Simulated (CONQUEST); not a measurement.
# PtS (P4_2/mmc) in CONQUEST: equation of state

Aim: energy against volume of PtS in PBE, for its equilibrium volume and stiffness.

Program: CONQUEST 1.3. These are calculated values, not measurements. Logs are shortened: lines on timing, memory, paths and dates and some standing lists are left out, and cuts for length are marked.

### 1 Starting point

It takes space group P4_2/mmc (No. 131, tetragonal). The conventional cell has a = 3.494 Å, b = 3.494 Å, c = 6.116 Å, α = 90.00°, β = 90.00°, γ = 90.00°. Pt (site symmetry mmm) has 4 S at 2.32 Å as nearest neighbours. Around S (site symmetry -4m2) lie 4 Pt at 2.32 Å.

The cell comes from a database or a generator and needn't be the stable form of this composition.

### 2 Equation of state, PBE, 17.55 Å³/atom (volume scaled by 0.94)

Conquest_input

```
IO.Title PtS
IO.Coordinates coords.dat
IO.FractionalAtomicCoords T
IO.Iprint 2
IO.Iprint_init 1
General.NumberOfSpecies 2
General.PseudopotentialType hamann
AtomMove.TypeOfRun static
AtomMove.FullStress T
Grid.PointsAlongX 36
Grid.PointsAlongY 36
Grid.PointsAlongZ 60
DM.SolutionMethod diagon
Diag.MPMesh T
Diag.GammaCentred T
Diag.MPMeshX 8
Diag.MPMeshY 8
Diag.MPMeshZ 5
Diag.kT 0.00183747
minE.SCTolerance 1e-6
SC.MaxIters 100
IO.AtomChargeOutput T
%block ChemicalSpeciesLabel
1 195.080 Pt
2 32.070 S
%endblock
```

coords.dat

```
    6.4687709477     0.0000000000     0.0000000000
    0.0000000000     6.4687709477     0.0000000000
    0.0000000000     0.0000000000    11.3221741376
4
  0.5000000000   0.0000000000   0.0000000000 1 T T T
  0.0000000000   0.5000000000   0.5000000000 1 T T T
  0.0000000000   0.0000000000   0.7500000000 2 T T T
  0.0000000000   0.0000000000   0.2500000000 2 T T T
```

Potentials or basis: PseudoDojo NC PBE, DZP, grid of 36 × 36 × 60 points.

Command:

```
OMP_NUM_THREADS=1 Conquest
```

The log of the run:

```text
Simulation cell dimensions:     6.4688 a0 x     6.4688 a0 x    11.3222 a0

      Atomic coordinates (a0)
         Atom         X         Y         Z  Species
            1    3.2344    0.0000    0.0000        1
            2    0.0000    3.2344    5.6611        1
            3    0.0000    0.0000    8.4916        2
            4    0.0000    0.0000    2.8305        2

         Monkhorst-Pack mesh:   8 x   8 x   5 gamma-centred
        This calculation includes non-local pseudopotentials,
         with a maximum core radius of      7.29280361

    Job title: PtS
    Job to be run: static calculation

[... 5 lines left out ...]
      Using Fermi-Dirac smearing

    Integration grid size:     36 x   36 x   60

    Integration grid spacing:  0.180 a0 x 0.180 a0 x 0.189 a0

    Number of species:  2
    --------------------------------------------------------
    |   #  mass (au)  Charge (e)  SF Rad (a0)  NSF  Label  |
    --------------------------------------------------------
    |   1    195.080      18.000        7.548   19  Pt     |
    |   2     32.070       6.000        6.416   13  S      |
    --------------------------------------------------------
          SCF tolerance:                 0.00000100
          SCF iterations:               100

    The functional used will be GGA PBE96

           radial cut-off to be used is taken to be max PAO cut-off radius for this species:    7.292804

           greatest ang. mom. for making density from PAOs:  2

           radial cut-off to be used is taken to be max PAO cut-off radius for this species:    6.083497

           greatest ang. mom. for making density from PAOs:  2
    Minimum blocs/proc is     1215. Maximum blocs/proc is     1215
    set_atom_dens: In set_atomic_density, electrons :      48.000000000000
 matrix_size & matrix_size_padH =           64          64

    Screened ion int: energy:    -218.878026576251 Ha

    new_SC_potl: Starting.  Tolerance:  0.10000E-05

    PulayMixSC: Starting Pulay mixing, A_up =  0.500 A_dn =  0.500
    PulayMixSC: Spin non-polarised calculation.
          Harris-Foulkes Energy            :      -283.297390625777155 Ha
          GroundState Energy (E-(1/2)TS)   :      -283.297394921490309 Ha
          Free Energy (E-TS)               :      -283.297399217203406 Ha
          DFT Total Energy                 :      -283.185744197280314 Ha
          Total number of electrons        :        47.999999999997321
    PulayMixSC: Pulay iteration     1 residual:              0.42189E-02
          Harris-Foulkes Energy            :      -283.267772770417650 Ha
          GroundState Energy (E-(1/2)TS)   :      -283.267772946731554 Ha
          Free Energy (E-TS)               :      -283.267773123045515 Ha
          DFT Total Energy                 :      -283.227981618125909 Ha
          Total number of electrons        :        48.000019216857474
    PulayMixSC: Pulay iteration     2 residual:              0.18569E-02
          Harris-Foulkes Energy            :      -283.256185209499563 Ha
          GroundState Energy (E-(1/2)TS)   :      -283.256185931148991 Ha
          Free Energy (E-TS)               :      -283.256186652798419 Ha
          DFT Total Energy                 :      -283.250387965861250 Ha
          Total number of electrons        :        48.000027272582507
    PulayMixSC: Pulay iteration     3 residual:              0.10606E-02
          Harris-Foulkes Energy            :      -283.254088033005019 Ha
          GroundState Energy (E-(1/2)TS)   :      -283.254090382423442 Ha
          Free Energy (E-TS)               :      -283.254092731841922 Ha
          DFT Total Energy                 :      -283.254063216921452 Ha
          Total number of electrons        :        48.000038816830042
    PulayMixSC: Pulay iteration     4 residual:              0.61958E-04
          Harris-Foulkes Energy            :      -283.254073262501208 Ha
          GroundState Energy (E-(1/2)TS)   :      -283.254075322597600 Ha
          Free Energy (E-TS)               :      -283.254077382693936 Ha
          DFT Total Energy                 :      -283.254072459037047 Ha
          Total number of electrons        :        48.000039528626203
    PulayMixSC: Pulay iteration     5 residual:              0.17173E-04
          Harris-Foulkes Energy            :      -283.254073112936453 Ha
          GroundState Energy (E-(1/2)TS)   :      -283.254075080633982 Ha
          Free Energy (E-TS)               :      -283.254077048331453 Ha
          DFT Total Energy                 :      -283.254073077339683 Ha
          Total number of electrons        :        48.000037811209602
    PulayMixSC: Pulay iteration     6 residual:              0.18468E-05
          Harris-Foulkes Energy            :      -283.254073008722912 Ha
          GroundState Energy (E-(1/2)TS)   :      -283.254074973977708 Ha
          Free Energy (E-TS)               :      -283.254076939232448 Ha
          DFT Total Energy                 :      -283.254073008606326 Ha
          Total number of electrons        :        48.000038505509146
    PulayMixSC: Pulay iteration     7 residual:              0.26430E-06
    PulayMixSC: Reached SCF tolerance of  0.26430E-06 after      7 iterations
      | Number of electrons      =        48.000039
      |* band energy as 2Tr[K.H] =       -52.446010724879351 Ha
      |  screened ion-ion energy =      -218.878026576250818 Ha
      |  Ha correction           =         1.753870861951185 Ha
      |  XC correction           =       -13.683904759084617 Ha
      | GS Energy as E-(1/2)TS   =      -283.254074973977708 Ha
      | Free Energy as E-TS      =      -283.254076939232448 Ha
      |* Harris-Foulkes energy   =      -283.254073008722912 Ha
      |* DFT total energy        =      -283.254073008606326 Ha
      |  estimated accuracy      =        -0.000000000116586 Ha

    force: Forces on atoms (Ha/a0)
    force:  Atom   X              Y              Z
    force:     1  -0.0000000000  -0.0000000000  -0.0000000000
    force:     2   0.0000000000   0.0000000000   0.0000000000
    force:     3   0.0000000000  -0.0000000000   0.0000000000
    force:     4  -0.0000000000   0.0000000000  -0.0000000000

    force: Maximum force :        0.00000000(Ha/a0) on atom         1 in z direction
    force: Force Residual:        0.00000000 Ha/a0
    force: Total stress:        -14.91822700     0.00000000     0.00000000 GPa
                             0.00000000   -14.91822700     0.00000000
                             0.00000000     0.00000000   -22.04456014
    force: Average pressure:     17.29367138 GPa

    force: Finished force
    get_E_and_F: Change in energy during last step of electronic optimisation:  0.10421E-06

    BIBLIOGRAPHY: Please consider citing the following references in the conquest.bib file

    CONQUEST:         Bowler2002pt, Miyazaki2004, Nakata2020
    Basis:            Bowler2019
    DM:               Bowler:2006xr
    Pseudopotentials: Hamann2013, Bowler2019
    XC functional:    Perdew1996
```

Wall time 2.1 min (1 thread of Intel Xeon Platinum 8259CL at 2.50GHz (Skylake/Cascade Lake), shared host); peak memory 0.65 GiB.

What came out:

```yaml
Free_energy: -7707.7361 eV
Pressure: 17.3 GPa
Band_gap_on_the_k_mesh: 0.48 eV, direct
Mulliken_charges: Pt +0.57; S -0.57 e
```

Caveat: Mulliken charges move with the basis; spin-orbit coupling is left out, which moves the levels of the heavy elements; an odd mesh through Γ misses points on the zone boundary, where band edges often lie; the basis of atomic orbitals isn't converged, which shifts pressures, moduli and gaps.

### 3 Equation of state, PBE, 17.93 Å³/atom (volume scaled by 0.96)

Conquest_input is that of step 2.

coords.dat

```
    6.5143271737     0.0000000000     0.0000000000
    0.0000000000     6.5143271737     0.0000000000
    0.0000000000     0.0000000000    11.4019103854
4
  0.5000000000   0.0000000000   0.0000000000 1 T T T
  0.0000000000   0.5000000000   0.5000000000 1 T T T
  0.0000000000   0.0000000000   0.7500000000 2 T T T
  0.0000000000   0.0000000000   0.2500000000 2 T T T
```

Potentials or basis: PseudoDojo NC PBE, DZP, grid of 36 × 36 × 60 points.

Command:

```
OMP_NUM_THREADS=1 Conquest
```

Run time: 2.5 min. Hardware: 1 thread of Intel Xeon Platinum 8259CL at 2.50GHz (Skylake/Cascade Lake), shared host; peak memory 0.66 GiB.

It converged, with:

```yaml
Free_energy: -7707.8766 eV
Pressure: 13.1 GPa
Band_gap_on_the_k_mesh: 0.38 eV, direct
Mulliken_charges: Pt +0.54; S -0.54 e
```

Caveat: Mulliken charges move with the basis; spin-orbit coupling is left out, which moves the levels of the heavy elements; an odd mesh through Γ misses points on the zone boundary, where band edges often lie; the basis of atomic orbitals isn't converged, which shifts pressures, moduli and gaps.

### 4 Equation of state, PBE, 18.30 Å³/atom (volume scaled by 0.98)

Conquest_input is that of step 3.

coords.dat

```
    6.5592549877     0.0000000000     0.0000000000
    0.0000000000     6.5592549877     0.0000000000
    0.0000000000     0.0000000000    11.4805467351
4
  0.5000000000   0.0000000000   0.0000000000 1 T T T
  0.0000000000   0.5000000000   0.5000000000 1 T T T
  0.0000000000   0.0000000000   0.7500000000 2 T T T
  0.0000000000   0.0000000000   0.2500000000 2 T T T
```

Command:

```
OMP_NUM_THREADS=1 Conquest
```

Run time: 1.9 min. Hardware: 1 thread of Intel Xeon Platinum 8259CL at 2.50GHz (Skylake/Cascade Lake), shared host; peak memory 0.64 GiB.

The run converged. Its results:

* Free energy: -7707.9795 eV
* Pressure: 9.1 GPa
* Band gap on the k mesh: 0.28 eV, direct
* Mulliken charges: Pt +0.51; S -0.51 e

Caveat: Mulliken charges move with the basis; spin-orbit coupling is left out, which moves the levels of the heavy elements; an odd mesh through Γ misses points on the zone boundary, where band edges often lie; the basis of atomic orbitals isn't converged, which shifts pressures, moduli and gaps.

### 5 Equation of state, PBE, 18.67 Å³/atom

Conquest_input is that of step 4.

coords.dat

```
    6.6035756227     0.0000000000     0.0000000000
    0.0000000000     6.6035756227     0.0000000000
    0.0000000000     0.0000000000    11.5581203498
4
  0.5000000000   0.0000000000   0.0000000000 1 T T T
  0.0000000000   0.5000000000   0.5000000000 1 T T T
  0.0000000000   0.0000000000   0.7500000000 2 T T T
  0.0000000000   0.0000000000   0.2500000000 2 T T T
```

Command:

```
OMP_NUM_THREADS=1 Conquest
```

Wall time 1.7 min (1 thread of Intel Xeon Platinum 8259CL at 2.50GHz (Skylake/Cascade Lake), shared host); peak memory 0.61 GiB.

Results (log left out):

| Item | Value |
| --- | --- |
| Free energy | -7708.0462 eV |
| Pressure | 5.5 GPa |
| Band gap on the k mesh | 0.19 eV, direct |
| Mulliken charges | Pt +0.48; S -0.48 e |

Caveat: Mulliken charges move with the basis; spin-orbit coupling is left out, which moves the levels of the heavy elements; an odd mesh through Γ misses points on the zone boundary, where band edges often lie; the basis of atomic orbitals isn't converged, which shifts pressures, moduli and gaps.

### 6 Equation of state, PBE, 19.05 Å³/atom (volume scaled by 1.02)

Conquest_input is that of step 5.

coords.dat

```
    6.6473091861     0.0000000000     0.0000000000
    0.0000000000     6.6473091861     0.0000000000
    0.0000000000     0.0000000000    11.6346664239
4
  0.5000000000   0.0000000000   0.0000000000 1 T T T
  0.0000000000   0.5000000000   0.5000000000 1 T T T
  0.0000000000   0.0000000000   0.7500000000 2 T T T
  0.0000000000   0.0000000000   0.2500000000 2 T T T
```

Potentials or basis: PseudoDojo NC PBE, DZP, grid of 36 × 36 × 60 points.

Command:

```
OMP_NUM_THREADS=1 Conquest
```

Wall time 1.7 min (1 thread of Intel Xeon Platinum 8259CL at 2.50GHz (Skylake/Cascade Lake), shared host); peak memory 0.61 GiB.

The run converged. Its results:

| Quantity | Value |
| --- | --- |
| Free energy | -7708.0831 eV |
| Pressure | 2.5 GPa |
| Band gap on the k mesh | none (metal or under the smearing width) |
| Mulliken charges | Pt +0.45; S -0.45 e |

Caveat: Mulliken charges move with the basis; the basis of atomic orbitals isn't converged, which shifts pressures, moduli and gaps.

### 7 Equation of state, PBE, 19.42 Å³/atom (volume scaled by 1.04)

Conquest_input is that of step 6.

coords.dat

```
    6.6904747409     0.0000000000     0.0000000000
    0.0000000000     6.6904747409     0.0000000000
    0.0000000000     0.0000000000    11.7102183229
4
  0.5000000000   0.0000000000   0.0000000000 1 T T T
  0.0000000000   0.5000000000   0.5000000000 1 T T T
  0.0000000000   0.0000000000   0.7500000000 2 T T T
  0.0000000000   0.0000000000   0.2500000000 2 T T T
```

Command:

```
OMP_NUM_THREADS=1 Conquest
```

It took 1.7 min on 1 thread of Intel Xeon Platinum 8259CL at 2.50GHz (Skylake/Cascade Lake), shared host; peak memory 0.6 GiB.

It converged, with:

- Free energy: -7708.0943 eV
- Pressure: 0.0 GPa
- Band gap on the k mesh: none (metal or under the smearing width)
- Mulliken charges: Pt +0.42; S -0.42 e

Caveat: Mulliken charges move with the basis; the basis of atomic orbitals isn't converged, which shifts pressures, moduli and gaps.

### 8 Equation of state, PBE, 19.79 Å³/atom (volume scaled by 1.06)

Conquest_input is that of step 7.

coords.dat

```
    6.7330903788     0.0000000000     0.0000000000
    0.0000000000     6.7330903788     0.0000000000
    0.0000000000     0.0000000000    11.7848077117
4
  0.5000000000   0.0000000000   0.0000000000 1 T T T
  0.0000000000   0.5000000000   0.5000000000 1 T T T
  0.0000000000   0.0000000000   0.7500000000 2 T T T
  0.0000000000   0.0000000000   0.2500000000 2 T T T
```

Command:

```
OMP_NUM_THREADS=1 Conquest
```

Wall time 1.7 min (1 thread of Intel Xeon Platinum 8259CL at 2.50GHz (Skylake/Cascade Lake), shared host); peak memory 0.6 GiB.

Results (log left out):

| Property | Result |
| --- | --- |
| Free energy | -7708.0829 eV |
| Pressure | -2.5 GPa |
| Band gap on the k mesh | none (metal or under the smearing width) |
| Mulliken charges | Pt +0.40; S -0.40 e |

Caveat: Mulliken charges move with the basis; the basis of atomic orbitals isn't converged, which shifts pressures, moduli and gaps.

### 9 Equation of state, PBE

Potentials or basis: PseudoDojo NC PBE, DZP, grid of 36 × 36 × 60 points.

No new run: the results of the series are fitted here.

Results:

| Item | Value |
| --- | --- |
| Equilibrium volume | 19.41 Å³/atom |
| Bulk modulus at fixed shape and positions | 127 GPa |
| Pressure derivative of the bulk modulus | 6.4 (rough: it moves with the points fitted) |

Energy against volume, from the lowest point:
| volume (Å³/atom) | energy (meV/atom) |
| --- | --- |
| 17.552 | 89.56 |
| 17.925 | 54.43 |
| 18.298 | 28.71 |
| 18.672 | 12.02 |
| 19.045 | 2.80 |
| 19.419 | 0.00 |
| 19.792 | 2.86 |

Caveat: the DZP basis gives volumes some 2 % larger than converged bases do, and moduli off by several per cent; the cell was scaled at fixed shape and fractional positions, which overstates the stiffness of a crystal with free parameters, most of all of layers and chains; the basis of atomic orbitals isn't converged, which shifts pressures, moduli and gaps.
